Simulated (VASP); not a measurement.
**AlAs: band structure with HSE03**

Crystal: AlAs.

```xyz
2
Lattice="0.0000 2.8304 2.8304 2.8304 0.0000 2.8304 2.8304 2.8304 0.0000" Properties=species:S:1:pos:R:3 pbc="T T T"
As    4.2456    4.2456    4.2456
Al    0.0000    0.0000    0.0000
```

- Program: VASP 6.6.1
- Task: band structure
- Functional: HSE03
- Potentials or basis: VASP PAW PBE potentials, release 64 (As, Al)
- Cutoff: 520 eV
- k mesh: 6 × 6 × 6
- Occupations: gaussian, width 0.02 eV
- Spin: no spin polarisation
- Ladder: gaps
- Grid for exact exchange (PRECFOCK): Fast
- Further INCAR settings: ALGO = Normal; EDIFF = 1e-06; NBANDS = 11

```
Pressure                : 0.9 GPa
Band gap on the k mesh  : 1.93 eV, indirect (least direct gap 2.76 eV)
Band gap along the path : 1.93 eV, indirect (least direct gap 2.76 eV)
```

Levels at the corners of the path, in eV from the valence-band top:
```csv
point,band 2,band 3,band 4,band 5,band 6,band 7
Γ,0.00,0.00,0.00,2.76,4.95,4.95
X,-5.89,-2.34,-2.34,1.93,2.82,11.41
X,-5.89,-2.34,-2.34,1.93,2.82,11.41
W,-5.51,-3.40,-3.00,4.92,6.42,6.51
W,-5.51,-3.40,-3.00,4.92,6.42,6.51
K,-5.60,-3.65,-1.94,2.77,5.64,9.08
K,-5.60,-3.65,-1.94,2.77,5.64,9.08
Γ,0.00,0.00,0.00,2.76,4.95,4.95
Γ,0.00,0.00,0.00,2.76,4.95,4.95
L,-6.02,-0.89,-0.89,2.75,5.35,5.35
L,-6.02,-0.89,-0.89,2.75,5.35,5.35
U,-5.60,-3.65,-1.94,2.77,5.64,9.08
U,-5.60,-3.65,-1.94,2.77,5.64,9.08
W,-5.51,-3.40,-3.00,4.92,6.42,6.51
W,-5.51,-3.40,-3.00,4.92,6.42,6.51
L,-6.02,-0.89,-0.89,2.75,5.35,5.35
L,-6.02,-0.89,-0.89,2.75,5.35,5.35
K,-5.60,-3.65,-1.94,2.77,5.64,9.08
U,-5.60,-3.65,-1.94,2.77,5.64,9.08
X,-5.89,-2.34,-2.34,1.93,2.82,11.41
```

Run time: 6.4 min on 4 MPI ranks on Intel(R) Xeon(R) 6975P-C (Granite Rapids), on a shared host, peak memory 0.35 GiB a rank.

Caveat: the PAW data sets were made with another functional, which shifts forces and pressure a little.
